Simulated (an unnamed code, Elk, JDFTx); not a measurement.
KF: programs and potentials compared

```
K F
1.0
     0.00000    2.67185    2.67185
     2.67185    0.00000    2.67185
     2.67185    2.67185    0.00000
K F
1 1
Direct
  0.00000 0.00000 0.00000
  0.50000 0.50000 0.50000
```

Alike in all runs: task equation of state; functional PBEsol; k mesh 9 × 9 × 9; occupations fermi-dirac, width 0.05 eV; no spin polarisation; no spin-orbit coupling.

| program and potentials | plane-wave cutoff (eV) | notes | equilibrium volume (Å³/atom) | bulk modulus (GPa) |
| --- | --- | --- | --- | --- |
| JDFTx, PseudoDojo-SR-PBEsol-0.4.1-standard with smoothed tails | 1143 | - | 18.63 | 33.3 |
| Elk, all-electron APW+lo, large basis | - | - | 18.68 | 33.1 |
| unnamed code, all-electron LAPW, scalar-relativistic | - | - | ? | ? |

**Question.** Estimate from the other rows what the run with the unnamed code, all-electron LAPW, scalar-relativistic gave.

**Answer.** Equilibrium volume 18.68 Å³/atom; bulk modulus 33.2 GPa. The other rows, which needn't bracket it: equilibrium volume 18.63 to 18.68; bulk modulus 33.1 to 33.3.

Wall time with 2 atoms in the input: PBEsol equation of state in the unnamed code, 39 s on one thread of AMD EPYC 7R43 (Zen 3). Time covers all that its run computed. The hosts were shared with other jobs. The unnamed code was a development build.
